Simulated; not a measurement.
NaF (Villiaumite): the effect of functional

The system is NaF (Villiaumite).

```
CELL_PARAMETERS angstrom
0.00000 2.27264 2.27264
2.27264 0.00000 2.27264
2.27264 2.27264 0.00000
ATOMIC_POSITIONS crystal
Na 0.00000 0.00000 0.00000
F 0.50000 0.50000 0.50000
```

The cell isn't the ideal one: volume scaled by 0.94.

Alike in all runs:

```yaml
Program: an electronic-structure code
Task: single point
Potentials_or_basis: all-electron LAPW, scalar-relativistic
Cutoff: 273 eV (chosen from the basis error)
Basis_error_allowed: 0.001 eV/atom
k_mesh: 10 × 10 × 10
Occupations: fermi-dirac, width 0.05 eV
Spin: no spin polarisation
```

One run gave: gap on the mesh 6.28 eV; pressure -1.6 GPa. Which functional did it use?
A. LDA
B. PBEsol
C. r2SCAN

A.

| functional | gap on the mesh (eV) | pressure (GPa) |
| --- | --- | --- |
| LDA | 6.28 | -1.6 |
| PBEsol | 6.48 | 3.0 |
| r2SCAN | 7.47 | 1.9 |

A k mesh can miss the band edges.

Timing: 3 timed runs behind this (inputs of 2 atoms) took 4.4 to 5.9 s of wall time each, on one thread of Intel Xeon Platinum 8259CL (Skylake/Cascade Lake). The hosts were shared with other jobs. The program was a development build.
